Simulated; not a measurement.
# MgO2 (Pa-3): notebook, part 2 of 2

## (3) Relaxation of cell and atoms, r2SCAN+D3(BJ)

The input, input.yaml:

```yaml
crystal:
  lattice:
    - [4.82861247, 0.0, 0.0]
    - [0.0, 4.82861247, 0.0]
    - [0.0, 0.0, 4.82861247]
  atoms:
    - { symbol: Mg, position: [0.0, 0.0, 0.0] }
    - { symbol: Mg, position: [0.5, 0.0, 0.5] }
    - { symbol: Mg, position: [0.5, 0.5, 0.0] }
    - { symbol: Mg, position: [0.0, 0.5, 0.5] }
    - { symbol: O, position: [0.58942444, 0.91057556, 0.08942444] }
    - { symbol: O, position: [0.91057556, 0.08942444, 0.58942444] }
    - { symbol: O, position: [0.08942444, 0.58942444, 0.91057556] }
    - { symbol: O, position: [0.41057556, 0.41057556, 0.41057556] }
    - { symbol: O, position: [0.58942444, 0.58942444, 0.58942444] }
    - { symbol: O, position: [0.91057556, 0.41057556, 0.08942444] }
    - { symbol: O, position: [0.08942444, 0.91057556, 0.41057556] }
    - { symbol: O, position: [0.41057556, 0.08942444, 0.91057556] }
hamiltonian:
  xc: r2scan
  pseudopotentials: { kind: paw }
  dispersion: d3bj
kpoints:
  mp_grid: { grid: [6, 6, 6] }
scf:
  occupations: { method: fermi_dirac, width: 0.05 }
output:
  forces: true
  stress: true
  eigenvalues: true
  write_density: true
  write_potential: true
  elf: true
  volumetric_format: npy
relax:
  f_tol: 0.01
  max_steps: 40
  cell: { stress_tol: 0.05 }
```

Potentials or basis: built-in PAW.

The run is started by

```bash
$ dft run input.yaml --threads 4 --pin off --max-ram 11264MiB --backend cpu --events-out ev --progress --plain --runs-dir out
```

Wall time 16 s (4 threads of Arm Neoverse V2, shared host); peak memory 0.76 GiB.

It converged, with:

```
Free energy                            : -12257.0558 eV
Relaxed volume                         : 9.31 Å³/atom
Relaxed cell                           : a = 4.816 Å, b = 4.816 Å, c = 4.816 Å, α = 90.00°, β = 90.00°, γ = 90.00°
Space group after relaxing (to 0.05 Å) : Pa-3 (No. 205)
Energy gained by relaxing              : 0.6 meV/atom
Ionic steps                            : 4
Pressure after relaxing                : 0.0 GPa
Largest force after relaxing           : 0.004 eV/Å
Band gap on the k mesh                 : 4.75 eV, indirect (least direct gap 4.89 eV)
```

Forces on the atoms (eV/Å):
```
Mg   0.000  0.000  0.000
Mg   0.000  0.000  0.000
Mg   0.000  0.000  0.000
Mg   0.000  0.000  0.000
O    0.002 -0.002  0.002
O   -0.002  0.002  0.002
O    0.002  0.002 -0.002
O   -0.002 -0.002 -0.002
O    0.002  0.002  0.002
O   -0.002 -0.002  0.002
O    0.002 -0.002 -0.002
O   -0.002  0.002 -0.002
```

The path:
| step | energy change (eV) | largest force (eV/Å) | volume (Å³) |
| --- | --- | --- | --- |
| 1 | 0.0000 | 0.2103 | 112.58 |
| 2 | -0.0053 | 0.1133 | 112.17 |
| 3 | -0.0076 | 0.0036 | 111.68 |
| 4 | -0.0069 | 0.0037 | 111.68 |

Final structure:
```yaml
crystal:
  lattice:
    - [4.81571, 0.00000, 0.00000]
    - [0.00000, 4.81571, 0.00000]
    - [0.00000, 0.00000, 4.81571]
  atoms:
    - { symbol: Mg, position: [0.00000, 0.00000, 0.00000] }
    - { symbol: Mg, position: [0.50000, 0.00000, 0.50000] }
    - { symbol: Mg, position: [0.50000, 0.50000, 0.00000] }
    - { symbol: Mg, position: [0.00000, 0.50000, 0.50000] }
    - { symbol: O, position: [0.58902, 0.91098, 0.08902] }
    - { symbol: O, position: [0.91098, 0.08902, 0.58902] }
    - { symbol: O, position: [0.08902, 0.58902, 0.91098] }
    - { symbol: O, position: [0.41098, 0.41098, 0.41098] }
    - { symbol: O, position: [0.58902, 0.58902, 0.58902] }
    - { symbol: O, position: [0.91098, 0.41098, 0.08902] }
    - { symbol: O, position: [0.08902, 0.91098, 0.41098] }
    - { symbol: O, position: [0.41098, 0.08902, 0.91098] }
```

Levels at points of the mesh, in eV from the valence-band top:
```tsv
k point	band 42	band 43	band 44	band 45	band 46	band 47
(0.00, 0.00, 0.00)	-0.50	0.00	0.00	5.42	5.42	5.42
(0.00, 0.00, -0.50)	-0.71	-0.13	-0.13	4.81	4.81	5.28
(0.00, -0.50, -0.50)	-0.49	-0.49	-0.49	5.04	5.04	5.04
(-0.50, -0.50, -0.50)	-0.55	-0.55	-0.55	5.35	5.35	5.35
```

Caveat: the plane-wave basis is chosen anew once the cell has moved, so the energies of steps on either side of that aren't comparable; the PAW data sets come from PBE, with cores solved anew for the run's functional, which leaves a small shift of forces and pressure; the dispersion damping was fitted for another functional or another form of the correction. A k mesh can miss the band edges.

## (4) Relaxation of cell and atoms, r2SCAN+D3(BJ)-ATM

Edit input.yaml of step 3 so:

```diff
@@ -21,3 +21,3 @@
   pseudopotentials: { kind: paw }
-  dispersion: d3bj
+  dispersion: d3bjatm
 kpoints:
@@ -30,6 +30,2 @@
   eigenvalues: true
-  write_density: true
-  write_potential: true
-  elf: true
-  volumetric_format: npy
 relax:
```

Potentials or basis: built-in PAW.

The run is started by

```bash
$ dft run input.yaml --threads 4 --pin off --max-ram 11264MiB --backend cpu --events-out ev --progress --plain --runs-dir out
```

The log of the run:

```text
Warning: RAYON_NUM_THREADS=4 ignored (pool sized by the plan → 4); use --threads N
Engine: dft, aarch64-unknown-linux-gnu
Pseudopotentials: kind: paw
Pseudopotential: Mg, paw, valence charge 10, recommended cutoff 500 eV (meta_gga), Mg.paw
Pseudopotential: O, paw, valence charge 6, recommended cutoff 500 eV (meta_gga), O.paw
Functional definition: r2SCAN
  parameter k0 = 0.174
  parameter k1 = 0.065
  parameter a1 = 4.9479
  exchange = r2scan_x(k0 = k0, k1 = k1, a1 = a1)
  correlation = r2scan_c
Crystal: 12 atoms, lattice volume = 112.582 Å³
Basis set: ecut = 500 eV, 2897 PW (Γ), exchange–correlation on 144×144×144 points (64 copies of the dense FFT grid, shifted against one another)
Bands: 56, of which v1, the nominal top of the filled ones, is band 44 counted from 1 (43 counted from 0)
[... 101 lines left out ...]
  k-point 2: bands = ["-68.5997", "-68.5989", "-68.5985", "-68.5985", "-33.7265", "-33.7263", "-33.7248", "-33.7221", "-33.7198", "-33.7173", "-33.7166", "-33.7148", "-33.7135", "-33.7130", "-33.7101", "-33.7099", "-15.3504", "-14.9505", "-14.7320", "-14.7319", "-8.8886", "-8.8858", "-8.8133", "-8.6074", "0.4029", "0.4050", "0.8090", "0.9261", "1.7716", "1.8485", "1.9493", "2.3801", "2.5189", "2.8214", "2.8453", "3.2394", "5.3247", "5.4189", "5.4546", "6.0789", "6.0996", "6.3022", "6.4117", "6.6314", "11.5071", "11.6924", "11.9627", "11.9967", "15.5152", "17.5857", "18.4366", "18.5488", "19.2373", "19.5872", "19.8521", "20.1952"]
  k-point 23: bands = ["-68.5989", "-68.5989", "-68.5989", "-68.5989", "-33.7338", "-33.7338", "-33.7338", "-33.7338", "-33.7117", "-33.7117", "-33.7117", "-33.7117", "-33.7096", "-33.7096", "-33.7096", "-33.7096", "-14.8832", "-14.8832", "-14.8832", "-14.8832", "-8.9351", "-8.9351", "-8.9351", "-8.9351", "1.1236", "1.1236", "1.1236", "1.1236", "1.1626", "1.1626", "1.1626", "1.1626", "3.1919", "3.1919", "3.1919", "3.1919", "5.9571", "5.9571", "5.9571", "5.9571", "6.1238", "6.1238", "6.1238", "6.1238", "12.0122", "12.0122", "12.0122", "12.0122", "17.1129", "17.1129", "17.1129", "17.1129", "19.2165", "19.2165", "19.2165", "19.2165"]
--- Relaxed structure (3 steps of the walk, 3 accepted, 1 SCFs on fresh bases) ---
  F+E_penalty+E_count = -12256.88509548 eV   max|allowed force component| = 1.847e-3 eV/Å   (the final SCF, on the basis selected at the relaxed cell)
  cell:  # Å, volume = 112.0465 Å³
    - [4.820950814630646, 1.6049416203226964e-34, -1.6049416203226962e-35]
    - [1.6049416203226964e-34, 4.820950814630646, 0.0]
    - [4.81482486096809e-35, 0.0, 4.820950814630646]
  atoms:
    - { symbol: Mg, position: [-1.4969133530893362e-20, -3.742283382723338e-21, 1.8711416913616737e-20] }
    - { symbol: Mg, position: [0.5, -3.742283382723339e-21, 0.5] }
    - { symbol: Mg, position: [0.5, 0.5, 1.8711416913616746e-20] }
    - { symbol: Mg, position: [-1.4969133530893365e-20, 0.5, 0.5] }
    - { symbol: O, position: [0.5889701866441704, 0.9110298133558298, 0.08897018664417039] }
    - { symbol: O, position: [0.9110298133558298, 0.08897018664417039, 0.5889701866441704] }
    - { symbol: O, position: [0.08897018664417039, 0.5889701866441704, 0.9110298133558298] }
    - { symbol: O, position: [0.41102981335582967, 0.41102981335582967, 0.41102981335582967] }
    - { symbol: O, position: [0.5889701866441704, 0.5889701866441704, 0.5889701866441704] }
    - { symbol: O, position: [0.9110298133558298, 0.41102981335582967, 0.08897018664417039] }
    - { symbol: O, position: [0.08897018664417039, 0.9110298133558298, 0.41102981335582967] }
    - { symbol: O, position: [0.41102981335582967, 0.08897018664417039, 0.9110298133558298] }
```

Wall time 16 s (4 threads of Arm Neoverse V2, shared host); peak memory 0.71 GiB.

Results:

```
Free energy                            : -12256.8851 eV
Relaxed volume                         : 9.34 Å³/atom
Relaxed cell                           : a = 4.821 Å, b = 4.821 Å, c = 4.821 Å, α = 90.00°, β = 90.00°, γ = 90.00°
Space group after relaxing (to 0.05 Å) : Pa-3 (No. 205)
Energy gained by relaxing              : 0.4 meV/atom
Ionic steps                            : 4
Pressure after relaxing                : 0.0 GPa
Largest force after relaxing           : 0.003 eV/Å
Band gap on the k mesh                 : 4.74 eV, indirect (least direct gap 4.88 eV)
```

Forces in eV/Å, atoms in the order of the input:
```
Mg   0.000  0.000  0.000
Mg   0.000  0.000  0.000
Mg   0.000  0.000  0.000
Mg   0.000  0.000  0.000
O    0.002 -0.002  0.002
O   -0.002  0.002  0.002
O    0.002  0.002 -0.002
O   -0.002 -0.002 -0.002
O    0.002  0.002  0.002
O   -0.002 -0.002  0.002
O    0.002 -0.002 -0.002
O   -0.002  0.002 -0.002
```

The path:
| step | energy change (eV) | largest force (eV/Å) | volume (Å³) |
| --- | --- | --- | --- |
| 1 | 0.0000 | 0.2102 | 112.58 |
| 2 | -0.0037 | 0.1137 | 112.33 |
| 3 | -0.0053 | 0.0032 | 112.05 |
| 4 | -0.0048 | 0.0032 | 112.05 |

Final structure:
```cif
data_structure
_symmetry_space_group_name_H-M 'P 1'
_symmetry_Int_Tables_number 1
_cell_length_a 4.8210
_cell_length_b 4.8210
_cell_length_c 4.8210
_cell_angle_alpha 90.000
_cell_angle_beta 90.000
_cell_angle_gamma 90.000
_cell_volume 112.05
loop_
_atom_site_label
_atom_site_type_symbol
_atom_site_fract_x
_atom_site_fract_y
_atom_site_fract_z
_atom_site_occupancy
Mg1 Mg 0.00000 0.00000 0.00000 1
Mg2 Mg 0.50000 0.00000 0.50000 1
Mg3 Mg 0.50000 0.50000 0.00000 1
Mg4 Mg 0.00000 0.50000 0.50000 1
O1 O 0.58897 0.91103 0.08897 1
O2 O 0.91103 0.08897 0.58897 1
O3 O 0.08897 0.58897 0.91103 1
O4 O 0.41103 0.41103 0.41103 1
O5 O 0.58897 0.58897 0.58897 1
O6 O 0.91103 0.41103 0.08897 1
O7 O 0.08897 0.91103 0.41103 1
O8 O 0.41103 0.08897 0.91103 1
```

Caveat: the plane-wave basis is chosen anew once the cell has moved, so the energies of steps on either side of that aren't comparable; the PAW data sets come from PBE, with cores solved anew for the run's functional, which leaves a small shift of forces and pressure. r2SCAN opens gaps a little over a GGA but as a rule still falls short of measured ones.

## (5) The runs side by side

```tsv
level	gap on the mesh (eV)	pressure (GPa)	relaxed volume (Å³/atom)
r2SCAN	4.71	0.0	9.41
r2SCAN+D3(BJ)	4.75	0.0	9.31
r2SCAN+D3(BJ)-ATM	4.74	0.0	9.34
```

Alike in all rows: task relaxation of cell and atoms; potentials or basis built-in PAW; no spin polarisation; cell relaxed; k mesh 6 × 6 × 6; cutoff (eV) 500; smearing fermi-dirac 0.05 eV.

Caveats: the plane-wave basis is chosen anew once the cell has moved, so the energies of steps on either side of that aren't comparable; the PAW data sets come from PBE, with cores solved anew for the run's functional, which leaves a small shift of forces and pressure; the dispersion damping was fitted for another functional or another form of the correction (some runs).

Absolute energies hang on the potentials; compare differences alone.
